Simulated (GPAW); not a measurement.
Here is a GPAW 26.7.0 calculation.

The input run.py:

```python
from ase import Atoms
from ase.calculators.mixing import SumCalculator
from ase.filters import FrechetCellFilter
from ase.io import write
from ase.optimize import BFGS
from dftd3.ase import DFTD3
from gpaw import GPAW, PW, setup_paths

setup_paths.insert(0, '.')

atoms = Atoms(['In', 'P'],
              cell=[[0.0, 2.9305, 2.9305],
                    [2.9305, 0.0, 2.9305],
                    [2.9305, 2.9305, 0.0]],
              scaled_positions=[[0.0, 0.0, 0.0],
                                [0.75, 0.75, 0.75]],
              pbc=True)

calc = GPAW(mode=PW(600),
            xc='PBEsol',
            kpts={'size': (8, 8, 8), 'gamma': True},
            occupations={'name': 'fermi-dirac', 'width': 0.05},
            nbands=18,
            convergence={'density': 1e-05, 'forces': 0.0001},
            maxiter=150,
            txt='gpaw.txt')
atoms.calc = SumCalculator([calc, DFTD3(method='pbesol', damping='d3zero')])
opt = BFGS(FrechetCellFilter(atoms), trajectory='relax.traj', logfile='-')
done = opt.run(fmax=0.02, steps=60)
calc.write('gs.gpw')
write('result.traj', atoms)
print('Converged:', done)
print('Cell:', atoms.cell.cellpar().round(4))
print('Volume:', round(atoms.get_volume(), 4))
print(atoms.get_scaled_positions().round(5))
```

Potentials or basis: PAW data sets generated in the run's folder for this functional, pw.

Command:

```bash
$ gpaw-setup -f PBEsol In P
$ OMP_NUM_THREADS=1 python run.py
```

What does it give for the dispersion energy per atom?

-0.158 eV.

Estimate the relaxed cell.

a = 4.127 Å, b = 4.127 Å, c = 4.127 Å, α = 60.00°, β = 60.00°, γ = 60.00°.

What does it give for the relaxed volume?

24.86 Å³/atom.

Predict the band gap on the k mesh.

0.68 eV, direct.

Step by step:
| step | energy change (eV) | largest force (eV/Å) | pressure (GPa) | volume (Å³) |
| --- | --- | --- | --- | --- |
| 1 | 0.0000 | 0.0000 | -0.83 | 50.33 |
| 2 | -0.0006 | 0.0000 | -0.65 | 50.19 |
| 3 | -0.0014 | 0.0000 | 0.01 | 49.71 |

Caveat: the real-space grid changes only in steps as the cell moves; spin-orbit coupling is left out, which moves the levels of the heavy elements. PBEsol gaps usually lie below the measured ones, often by a third to a half.

The PBEsol+D3 cell relaxation behind this (2 atoms in its input) took 44 s on one thread of Intel Xeon Platinum 8488C (Sapphire Rapids). The host was shared, so the time is rough.
